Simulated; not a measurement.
Set up this calculation, as the native input.

| Item | Value |
| --- | --- |
| Task | band structure |
| Functional | BLYP |
| Potentials or basis | built-in PAW |
| Cutoff | 420 eV (not typed: the program's choice for these potentials) |
| k mesh | 11 × 11 × 11 |
| Occupations | fermi-dirac, width 0.05 eV |
| Spin | no spin polarisation |
| Path | [["G", "L", "B1"], ["B", "Z", "G", "X"], ["Q", "F", "P1", "Z"], ["L", "P"]] |
| Points for each segment of the path | 14 |

The system is CuPd.

```
Pd Cu
1.0
     1.35458    0.78207    4.21895
    -1.35458    0.78207    4.21895
     0.00000   -1.56413    4.21895
Pd Cu
1 1
Direct
  0.50000 0.50000 0.50000
  0.00000 0.00000 0.00000
```

The cell comes from a database or a generator and needn't be the stable form of this composition.

These files were run (other wordings do the same):

input.yaml

```yaml
crystal:
  lattice:
    - [1.3545766024, 0.782065166, 4.2189548006]
    - [-1.3545766024, 0.782065166, 4.2189548006]
    - [0.0, -1.5641303321, 4.2189548006]
  atoms:
    - { symbol: Pd, position: [0.5, 0.5, 0.5] }
    - { symbol: Cu, position: [0.0, 0.0, 0.0] }
hamiltonian:
  xc: blyp
  pseudopotentials: { kind: paw }
kpoints:
  mp_grid: { grid: [11, 11, 11] }
  band_path:
    path:
      - [[0.0, 0.0, 0.0], [0.5, 0.0, 0.0], [0.5, 0.1895745457, -0.1895745457]]
      - [[0.8104254543, 0.5, 0.1895745457], [0.5, 0.5, 0.5], [0.0, 0.0, 0.0], [0.3447872728, 0.0, -0.3447872728]]
      - [[0.6552127272, 0.3447872728, 0.0], [0.5, 0.5, 0.0], [0.6552127272, 0.6552127272, 0.1895745457], [0.5, 0.5, 0.5]]
      - [[0.5, 0.0, 0.0], [0.8104254543, 0.3447872728, 0.3447872728]]
    npoints: 14
scf:
  occupations: { method: fermi_dirac, width: 0.05 }
  n_extra_bands: 6
output:
  forces: true
  stress: true
  eigenvalues: true
  fatbands: false
  write_density: true
  write_potential: true
  elf: true
  volumetric_format: npy
```

Potentials or basis: built-in PAW.

Command:

```bash
$ dft run input.yaml --threads 2 --pin off --max-ram 5632MiB --backend cpu --events-out ev --progress --plain --runs-dir out
```

It gave:

```
Pressure               : 14.5 GPa
Band gap on the k mesh : none (metal or under the smearing width)
```

Caveat: the PAW data sets come from PBE, with cores solved anew for the run's functional, which leaves a small shift of forces and pressure.

Run time: 12 s on 2 threads of AMD EPYC (Zen 3) (shared host), peak memory 0.41 GiB.
